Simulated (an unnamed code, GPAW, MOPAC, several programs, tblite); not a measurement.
# What cheap methods get right for LuN, part 2 of 2

How much accuracy does each second buy? LuN is computed with 6 methods, from the cheapest up to r2SCAN.

Several programs; a static lattice, no spin polarisation.

## (7) r2SCAN (plane waves, the unnamed code)

input.yaml

```yaml
crystal:
  lattice:
    - [0.0, 2.3689074879, 2.3689074879]
    - [2.3689074879, 0.0, 2.3689074879]
    - [2.3689074879, 2.3689074879, 0.0]
  atoms:
    - { symbol: Lu, position: [0.0, 0.0, 0.0] }
    - { symbol: "N", position: [0.5, 0.5, 0.5] }
kpoints:
  mp_grid: { grid: [10, 10, 10] }
  band_path:
    path:
      - [0.0, 0.0, 0.0]
      - [0.5, 0.0, 0.5]
      - [0.625, 0.25, 0.625]
      - [0.375, 0.375, 0.75]
      - [0.5, 0.5, 0.5]
      - [0.5, 0.25, 0.75]
    npoints: 1
hamiltonian:
  xc: r2scan
scf:
  occupations: { method: fermi_dirac, width: 0.02 }
  n_extra_bands: 4
output:
  forces: true
  stress: true
  eigenvalues: true
```

Started as:

```console
dft run input.yaml --threads 2 --pin off --max-ram 2764MiB --backend cpu --events-out ev --progress --plain --runs-dir out
```

What it wrote:

```text
Warning: RAYON_NUM_THREADS=2 ignored (pool sized by the plan → 2); use --threads N
scf.n_extra_bands = 4 over 15 filled bands (N_el = 30.0): the run solves 19 bands
Engine: dft, aarch64-unknown-linux-gnu
Pseudopotentials: kind: paw
Pseudopotential: Lu, paw, valence charge 25, recommended cutoff 500 eV (meta_gga), Lu.paw
Pseudopotential: N, paw, valence charge 5, recommended cutoff 500 eV (meta_gga), N.paw
Functional definition: r2SCAN
  parameter k0 = 0.174
  parameter k1 = 0.065
  parameter a1 = 4.9479
  exchange = r2scan_x(k0 = k0, k1 = k1, a1 = a1)
  correlation = r2scan_c
Crystal: 2 atoms, lattice volume = 26.587 Å³
Basis set: ecut = 500 eV, 645 PW (Γ), exchange–correlation on 100×100×100 points (64 copies of the dense FFT grid, shifted against one another)
Bands: 19, of which v1, the nominal top of the filled ones, is band 15 counted from 1 (14 counted from 0)
Symmetry: 48 space group operations
Space group: Fm-3m (ITA 225), of the structure as read, at distance tolerance 3.0e-5 Å
k-points: 47 of 1000
Non-local potential: Lu, projectors of the file, l = 0: 3, l = 1: 2, l = 2: 2, l = 3: 3
Non-local potential: N, projectors of the file, l = 0: 2, l = 1: 2, l = 2: 1
PAW form: soft (Blöchl's): semilocal exchange-correlation on the pseudo side does not see the compensation charge
PAW frozen core: Lu, regenerated for the run's functional (the file was generated under x = pbe(κ = 0.804, μ = 0.2195149727645171), c = pbe(β = 0.06672455060314922))
PAW frozen core: N, regenerated for the run's functional (the file was generated under x = pbe(κ = 0.804, μ = 0.2195149727645171), c = pbe(β = 0.06672455060314922))
PAW one-centre angular grid: Lu, 974 points (default); XC on 160 Gauss nodes
PAW one-centre angular grid: N, 302 points (default); XC on 160 Gauss nodes
Initial density: superposition of atomic densities (neutral atoms: chi_scale 0, normalization atom), corrected by the library's trained network
Initial wavefunctions: pseudopotential atomic-orbital guess
Functional: x = r2scan, c = r2scan; τ floored in thin density (d = 2e-4 eV/Å³)
SCF iter   1: F=—  HF=-15132.639180 eV  |F-HF|=—  |Δ(HF+E_count)|=         —  Δρ=1.29e-2  dr2=3.57e-2  dr2_τ=1.09e-1  ethr=1.77e-3  ⟨swp⟩=5.2  Hψ=5120  notcnv=0
preconditioner: auto → none  [insulator: Δε(μ)=0.304 eV  Ē_g=15.436 eV  σ=0.020 eV  W_gap=1.00  n_scr=14 (ndim 8)  ℏωp=38.1 eV  f_vac=0.000  D(μ)=0.00/eV (n_scr^D=0)  ε∞_Penn≈7.1]
SCF iter   2: F=—  HF=-15132.686286 eV  |F-HF|=—  |Δ(HF+E_count)|=   4.71e-2  Δρ=1.09e-2  dr2=1.68e-2  dr2_τ=3.84e-3  ethr=1.19e-4  ⟨swp⟩=3.7  Hψ=3056  notcnv=0
SCF iter   3: F=—  HF=-15132.669777 eV  |F-HF|=—  |Δ(HF+E_count)|=   1.65e-2  Δρ=4.40e-3  dr2=1.78e-3  dr2_τ=2.51e-4  ethr=5.61e-5  ⟨swp⟩=3.7  Hψ=2332  notcnv=0
SCF iter   4: F=—  HF=-15132.669850 eV  |F-HF|=—  |Δ(HF+E_count)|=   7.32e-5  Δρ=1.57e-3  dr2=4.44e-4  dr2_τ=8.48e-5  ethr=5.95e-6  ⟨swp⟩=2.9  Hψ=1991  notcnv=0
SCF iter   5: F=—  HF=-15132.669846 eV  |F-HF|=—  |Δ(HF+E_count)|=   4.90e-6  Δρ=3.62e-4  dr2=4.08e-5  dr2_τ=3.10e-6  ethr=1.48e-6  ⟨swp⟩=2.0  Hψ=1358  notcnv=0
SCF iter   6: F=—  HF=-15132.669837 eV  |F-HF|=—  |Δ(HF+E_count)|=   8.93e-6  Δρ=1.76e-4  dr2=8.11e-6  dr2_τ=4.31e-7  ethr=1.36e-7  ⟨swp⟩=2.0  Hψ=1056  notcnv=0
SCF iter   7: F=—  HF=-15132.669835 eV  |F-HF|=—  |Δ(HF+E_count)|=   1.32e-6  Δρ=3.82e-5  dr2=2.98e-7  dr2_τ=6.34e-8  ethr=2.70e-8  ⟨swp⟩=2.0  Hψ=1456  notcnv=0
SCF iter   8: F=-15132.669835 eV  HF=-15132.669835 eV  |F-HF|=9.19e-9  |Δ(HF+E_count)|=   2.34e-8  Δρ=1.09e-5  dr2=1.62e-8  dr2_τ=2.37e-9  ethr=3.33e-10  ⟨swp⟩=7.0  Hψ=4882  notcnv=0
SCF 1 converged in 8 iterations: F = -15132.669835 eV  dr2 = 1.62e-8
NSCF: frozen V_eff on 6 k-points
SCF converged after 8 iterations
Free energy (F): -15132.669835 eV
Harris-Foulkes:  -15132.669835 eV  (|F-HF|=9.19e-9)
Internal energy: -15132.669826 eV  (E = F + TS)
E sigma→0 (E₀):  -15132.669831 eV
Entropy (-TS):   -0.000010 eV (-0.005 meV/atom)
Fermi energy:    16.971331 eV
--- Per-component energies (eV) ---
  E_band       = 147.236235
  E_kinetic    = 554.696599
  E_local      = -6134.549675  (includes V_loc(G=0)·N_el)
  E_nonlocal   = 613.308273
  E_hartree    = 2565.349767
  E_xc         = -277.341520
  E_vxc        = -380.870818  (∫ρ·V_xc dr)
  E_paw        = -7511.975931  (= ΣΔE_a)
  E_vpaw       = 343.167290  (= ΣTr[D̂ρ^β])
  E_aug_tail   = 0.000038  (compensation charges beyond the density's cutoff)
  E_vtau       = 20.788850  (kinetic-family band-sum trace: ∫τ·v_τ [+ j·A + Jᵃ·Aᵃ] dr)
  E_ewald      = -4942.805336
  E_core_change = 0.647958  (= ΣΔE_core)
  E_smearing   = -0.000010  (= −TS)
  E_closure    = 0.000000  (closes the sum)
  Σ components = -15132.669835   (vs F -15132.669835, Δ=0.00e0)
--- Forces (eV/Å), atoms counted from 1 ---
  atom   1  Lu    -0.00000000    -0.00000000    -0.00000000
  atom   2  N      0.00000000    -0.00000000    -0.00000000
  max |Σ_I F_I| component: 1.24e-29 eV/Å
--- Stress (GPa, compression-positive) ---
       -0.100329       0.000000      -0.000000
        0.000000      -0.100329       0.000000
        0.000000      -0.000000      -0.100329
  P = ⅓ Tr σ = -0.1003 GPa (-1.003 kbar)
--- Band table (eV; the first three rows and the last of 47) ---
  k-point 0: bands = ["-39.2968", "-9.0995", "-9.0995", "-9.0995", "1.9491", "13.2504", "13.2504", "13.2504", "13.4928", "13.6703", "13.6703", "13.6703", "16.8711", "16.8711", "16.8711", "20.4236", "20.4236", "20.4236", "20.9815"]
  k-point 1: bands = ["-39.2920", "-9.1930", "-9.1064", "-9.1064", "2.1356", "13.2018", "13.2605", "13.2605", "13.4992", "13.6582", "13.6582", "13.6708", "16.1462", "16.4735", "16.4735", "20.5201", "20.7194", "20.7194", "21.6917"]
  k-point 2: bands = ["-39.2793", "-9.4276", "-9.1241", "-9.1241", "2.6288", "13.0089", "13.2945", "13.2945", "13.5168", "13.6291", "13.6291", "13.6719", "14.8828", "15.6581", "15.6581", "20.7770", "21.4960", "21.4960", "23.1307"]
  k-point 46: bands = ["-39.2292", "-9.6493", "-9.5185", "-9.4126", "3.2150", "13.1453", "13.4416", "13.5282", "13.6008", "13.6076", "13.6268", "13.6537", "14.4148", "14.5138", "14.7415", "20.3570", "22.6616", "25.4540", "26.1083"]
```

It took 2.6 s on 2 threads of Arm Neoverse V1, shared host; peak memory 0.37 GiB.

Gap 0.20 eV; pressure -0.1 GPa.

An earlier relaxation at this level, not shown, gives 13.29 Å³ an atom.

Further single points at scaled volumes (its own cell, shape and fractional coordinates held; logs not shown):

| volume (Å³/atom) | energy (meV/atom, from the lowest) |
| --- | --- |
| 12.50 | 30.3 |
| 12.89 | 7.2 |
| 13.29 | 0.0 |
| 13.69 | 6.7 |
| 14.09 | 25.4 |

A third-order Birch-Murnaghan fit gives V₀ = 13.29 Å³ an atom and B₀ = 185 GPa, with shape and fractional coordinates held.

## (8) PBE/single-zeta (GPAW): no result

run.py

```python
import json
from ase import Atoms
from gpaw import GPAW, PW, FermiDirac

atoms = Atoms(['Lu', 'N'],
              cell=[[-0.0, 2.368907, 2.368907], [2.368907, 0.0, 2.368907], [2.368907, 2.368907, -0.0]],
              scaled_positions=[[-0.0, 0.0, 0.0], [0.5, 0.5, 0.5]],
              pbc=True)
calc = GPAW(mode='lcao', basis='sz(dzp)', h=0.2, xc='PBE', kpts={'size': (6, 6, 6), 'gamma': True},
            occupations=FermiDirac(0.02), maxiter=100, legacy_gpaw=True, txt='gpaw.txt')
atoms.calc = calc
res = {'energy': atoms.get_potential_energy(force_consistent=True)}
res['electrons'] = calc.get_number_of_electrons()
res['k'] = calc.get_ibz_k_points().tolist()
res['levels'] = [calc.get_eigenvalues(kpt=i).tolist() for i in range(len(res['k']))]
points = [[0.0, 0.0, 0.0], [0.5, 0.0, 0.5], [0.625, 0.25, 0.625], [0.375, 0.375, 0.75], [0.5, 0.5, 0.5], [0.5, 0.25, 0.75]]
bands = calc.fixed_density(kpts=points, symmetry='off', txt='bands.txt')
res['points'] = [bands.get_eigenvalues(kpt=i).tolist() for i in range(len(points))]
json.dump(res, open('results.json', 'w'))
print('free energy (eV):', round(res['energy'], 5))
```

Started as:

```console
python run.py
```

What it wrote:

```text
[... start of the log left out ...]
 |__ |  _|___|_____|  26.7.0
 |___|_|

OpenMP: False

Versions:

Paths:

Git-hashes:

OMP_NUM_THREADS: 1

Input parameters:
  basis: sz(dzp)
  h: 0.2
  kpts: {gamma: True,
         size: (6, 6, 6)}
  maxiter: 100
  mode: lcao
  occupations: {fixmagmom: False,
                name: fermi-dirac,
                width: 0.02}
  xc: PBE

System changes: positions, numbers, cell, pbc, initial_charges, initial_magmoms

Initialize ...

ValueError: invalid literal for int() with base 10: 'b'
```

Hardware: 1 thread of Arm Neoverse V1, shared host.

The program failed.

## (9) All methods side by side

Gap and time are those of the single point on the reference cell; the volume comes from each method's relaxation, or else from its energy curve; the modulus is at fixed shape. Times are rough (shared host).

| method | kind | gap (eV) | volume (Å³/atom) | B₀ (GPa) | atoms computed | CPU time |
| --- | --- | --- | --- | --- | --- | --- |
| PM7 | semi-empirical | – | – | – | 64 | – |
| GFN1-xTB (tblite) | tight binding | 0.06 | – | – | 64 | – |
| GFN2-xTB (tblite) | tight binding | 0.27 | 14.82 | 47 | 64 | – |
| coarse PBE | low cutoff and mesh | 0.00 | – | – | 2 | 0.73 s |
| PBE | plane waves | 0.00 | 13.49 | 170 | 2 | 2.2 s |
| r2SCAN | plane waves | 0.20 | 13.29 | 185 | 2 | 4.9 s |

## (10) Summary of results

What follows sums up all 2 parts.

| quantity | value |
| --- | --- |
| r2SCAN | gap 0.20 eV, 13.29 Å³/atom, B₀ 185 GPa |
| gap: nearest and farthest of the other methods | GFN2-xTB (tblite) (+0.07 eV), coarse PBE (-0.20 eV) |

In words: For the gap, of the 3 methods compared (full PBE left aside), GFN2-xTB (tblite) comes nearest to r2SCAN and coarse PBE is farthest. A minimal basis or a coarse cutoff and mesh shifts results by its own error, so closeness to r2SCAN can be chance. Cluster runs see only the k-points that fold onto the zone centre, so their gaps can miss the band edges. PM7 ended in an unphysical state and is left out of the comparison. No volume is given for GFN1-xTB (tblite), coarse PBE, which can hide a larger miss. Overlaps count as a gap of zero in the misses; they are coarse PBE -0.06, PBE -0.15 eV. Coarse PBE, PBE disagree with r2SCAN even on whether there is a gap. r2SCAN is a yardstick, not the truth: it usually gives gaps below the measured ones. Spin-orbit coupling is left out throughout, and with elements this heavy it can close so small a gap.
